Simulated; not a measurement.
CsCuO (started from an entry of an open crystallographic database), relaxed with r2SCAN. It is orthorhombic, Cmcm (No. 63); conventional cell a = 5.962 Å, b = 10.532 Å, c = 4.989 Å, 26.11 Å³ an atom. Cs has 4 O at 3.05–3.18 Å; Cu has 2 O at 1.82 Å and 2 Cu at 2.49 Å; O has 2 Cu at 1.82 Å and 4 Cs at 3.05–3.18 Å.

```cif
data_structure
_symmetry_space_group_name_H-M 'P 1'
_symmetry_Int_Tables_number 1
_cell_length_a 4.9893
_cell_length_b 6.0513
_cell_length_c 6.0513
_cell_angle_alpha 120.974
_cell_angle_beta 90.000
_cell_angle_gamma 90.000
_cell_volume 156.65
loop_
_atom_site_label
_atom_site_type_symbol
_atom_site_fract_x
_atom_site_fract_y
_atom_site_fract_z
_atom_site_occupancy
Cs1 Cs 0.25000 0.31526 0.68941 1
Cs2 Cs 0.75000 0.68941 0.31526 1
Cu1 Cu 0.00000 0.00233 0.00233 1
Cu2 Cu 0.50000 0.00233 0.00233 1
O1 O 0.25000 0.87714 0.12752 1
O2 O 0.75000 0.12752 0.87714 1
```

3 runs of the program on this cell differ in the functional (and in the settings that go with it). Levels are in eV from each run's valence top; v1 is the last filled band, c1 the first empty one.

Run A, mean stress +1.7 GPa (compression positive):
```
point     v5     v3     v1    c1    c2    c3
    Γ  -1.92  -1.66   0.00  1.20  1.29  2.34
    Y  -1.89  -1.66  -0.13  2.18  2.94  3.22
   C₀  -1.89  -1.66  -0.12  1.68  2.38  2.90
    Z  -2.11  -1.20  -0.90  2.34  2.34  2.50
   A₀  -2.02  -1.22  -1.04  2.36  2.36  3.44
    T  -1.97  -1.23  -0.87  2.72  2.72  3.28
```

Run B, mean stress +3.8 GPa (compression positive):
```
point     v5     v3     v1     c1     c2     c3
    Γ  -3.57  -2.25   0.00   9.06   9.12  10.42
    Y  -3.33  -2.06  -0.28  10.28  10.63  11.61
   C₀  -3.44  -2.18  -0.26   9.34  10.63  10.99
    Z  -2.35  -2.06  -2.00  10.33  10.33  10.44
   A₀  -2.48  -2.41  -1.83  10.11  10.11  12.32
    T  -2.45  -2.02  -1.71  10.90  10.90  11.49
```

Run C, mean stress +0.7 GPa (compression positive):
```
point     v5     v3     v1    c1    c2    c3
    Γ  -2.47  -2.25   0.00  3.09  3.10  4.25
    Y  -2.47  -2.04  -0.19  4.07  4.83  5.21
   C₀  -2.47  -2.13  -0.18  3.49  4.33  4.75
    Z  -2.27  -1.57  -1.32  4.20  4.20  4.45
   A₀  -2.09  -1.61  -1.52  4.19  4.19  5.66
    T  -2.02  -1.59  -1.29  4.74  4.74  5.20
```

Problem. Match the runs to PBE, DDH-PBE0, Hartree-Fock.

Solution. A is PBE, B is Hartree-Fock, C is DDH-PBE0. In order of the gap: PBE 1.11, DDH-PBE0 2.95, Hartree-Fock 8.88 eV.

The values are computed, spin-unpolarised, and not measurements.

Spin-orbit coupling is left out.

The stress of a hybrid is loosely converged in these runs.

The meshes of the hybrids are coarse, so their gaps aren't converged to the digits shown.

Cost: 6 timed runs behind this (inputs of 6 atoms) needed 11 s to 4.6 min of wall time each (median 81 s), on 2 threads of AMD EPYC 7R13 (Zen 3), plus one NVIDIA H100 GPU for 2 of the runs. Among them: PBE band structure, 11 s on 2 threads; PBE relaxation, 32 s on 2 threads; r2SCAN relaxation, 50 s on 2 threads. This isn't a like-for-like benchmark. The hosts were shared, so the times are rough. The program was a development build.
